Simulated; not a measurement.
## A plane-wave run on LaCoO₃

Input file of the program:

```yaml
crystal:
  lattice:
    - [2.603479, 2.708786, 3.805397]
    - [2.603479, -2.708786, 3.805397]
    - [5.347254, 0.0, 0.0]
  atoms:
    - { symbol: O, position: [0.6932, 0.3068, 0.25] }
    - { symbol: O, position: [0.3068, 0.6932, 0.75] }
    - { symbol: La, position: [0.25019, 0.74981, 0.25] }
    - { symbol: La, position: [0.74981, 0.25019, 0.75] }
    - { symbol: O, position: [0.2625, 0.1961, 0.7948] }
    - { symbol: O, position: [0.8039, 0.7375, 0.7052] }
    - { symbol: O, position: [0.7375, 0.8039, 0.2052] }
    - { symbol: O, position: [0.1961, 0.2625, 0.2948] }
    - { symbol: Co, position: [0.5, 0.0, 0.5] }
    - { symbol: Co, position: [0.0, 0.5, 0.0] }
  symmetry: { tolerance: 0.0003 }
kpoints:
  mp_grid: { grid: [5, 5, 5], shift: [0, 0, 0] }
  band_path:
    path:
      - [0.0, 0.0, 0.0]
      - [0.37667458, -0.37667458, 0.0]
      - [-0.37667458, -0.62332542, 0.0]
      - [-0.5, -0.5, 0.0]
      - [0.0, 0.0, 0.0]
      - [-0.5, -0.5, -0.5]
      - [-0.25332356, -0.74667644, -0.5]
      - [0.25332356, -0.25332356, -0.5]
      - [0.0, 0.0, -0.5]
      - [0.0, 0.0, 0.0]
      - [0.0, -0.5, -0.5]
    npoints: 6
magnetization:
  spin_polarized: false
scf:
  occupations: { method: fermi_dirac }
  lower_state_search: "off"
  max_iter: 200
hamiltonian:
  pseudopotentials: { kind: paw }
  xc: r2scan
basis:
  ecutwfc: 500
  fft_grid_basis: typed
output:
  forces: true
  stress: true
  eigenvalues: true
  bader: true
  populations: true
  elf: true
  write_potential: true
  volumetric_format: npy
  dos:
    e_range: [-12, 8]
    de: 0.05
    projected: { site_lists: { Co: [Co], La: [La], O: [O] } }
checkpoint:
  read: saved_state
```

The saved state is an earlier solution for the same cell, perhaps on another mesh. 

Excerpt of what it printed:

```
SCF iter   1: F=-26213.7225 eV  Δρ=7.81e-3  dr2=4.77e-3  dr2_τ=8.48e-3
SCF iter   2: F=-26213.7244 eV  Δρ=4.16e-3  dr2=1.33e-3  dr2_τ=4.05e-3
SCF iter   3: F=-26213.7230 eV  Δρ=1.81e-3  dr2=2.19e-3  dr2_τ=2.08e-4
SCF iter   4: F=-26213.7248 eV  Δρ=2.67e-4  dr2=4.33e-5  dr2_τ=2.96e-6
SCF iter   5: F=-26213.7248 eV  Δρ=8.31e-5  dr2=6.27e-6  dr2_τ=9.88e-7
SCF iter   6: F=-26213.7248 eV  Δρ=5.52e-5  dr2=1.86e-6  dr2_τ=1.35e-7
SCF iter   7: F=-26213.7248 eV  Δρ=2.83e-5  dr2=5.68e-7  dr2_τ=2.88e-8
SCF iter   8: F=-26213.7248 eV  Δρ=3.26e-6  dr2=6.82e-9  dr2_τ=1.22e-9
Free energy (F): -26213.7248 eV
Harris-Foulkes:  -26213.7248 eV  (|F-HF|=1.91e-9)
Internal energy: -26213.7044 eV  (E = F + TS)
E sigma→0 (E₀):  -26213.7146 eV
Entropy (-TS):   -0.0204 eV (-2.039 meV/atom)
Fermi energy:    13.6787 eV
--- Forces (eV/Å), atoms counted from 1 ---
  atom   1  O      0.0000     0.3579     0.0000
  atom   2  O      0.0000    -0.3579     0.0000
  atom   3  La     0.0000     0.0011     0.0000
  atom   4  La     0.0000    -0.0011     0.0000
  atom   5  O      0.5835    -0.4409    -0.2959
  atom   6  O     -0.5835    -0.4409     0.2959
  atom   7  O     -0.5835     0.4409     0.2959
  atom   8  O      0.5835     0.4409    -0.2959
  atom   9  Co     0.0000     0.0000     0.0000
  atom  10  Co     0.0000     0.0000     0.0000
--- Stress (GPa, compression-positive) ---
        0.4422       0.0000      -0.2419
        0.0000      -0.0325       0.0000
       -0.2419       0.0000      -1.0001
  P = ⅓ Tr σ = -0.1968 GPa (-1.968 kbar)
--- Löwdin populations: 10 sites ---
  site symbol       q [e]
     0      O      6.6702
     1      O      6.6702
     2     La     10.0730
     3     La     10.0730
     4      O      6.6796
     5      O      6.6796
     6      O      6.6796
     7      O      6.6796
     8     Co     15.7594
     9     Co     15.7594
  spilling = 0.0030 (of n_electrons = 92.0000)
--- Bader charges: 10 sites ---
  site symbol  charge [e]  shift [e]
     0      O     -1.2081     0.0018
     1      O     -1.2081     0.0018
     2     La      2.1505     0.0001
     3     La      2.1506     0.0001
     4      O     -1.2128     0.0020
     5      O     -1.2128     0.0020
     6      O     -1.2128     0.0020
     7      O     -1.2128     0.0020
     8     Co      1.4832     0.0059
     9     Co      1.4832     0.0059
```

Origin: a database entry at a rescaled volume. Caveats: no spin polarisation, so a magnetic state may lie lower; f levels without a U or exact exchange are poorly placed.

The run behind this (10 atoms in its input) needed 1.9 min on one thread (processor not recorded). The program was a development build.
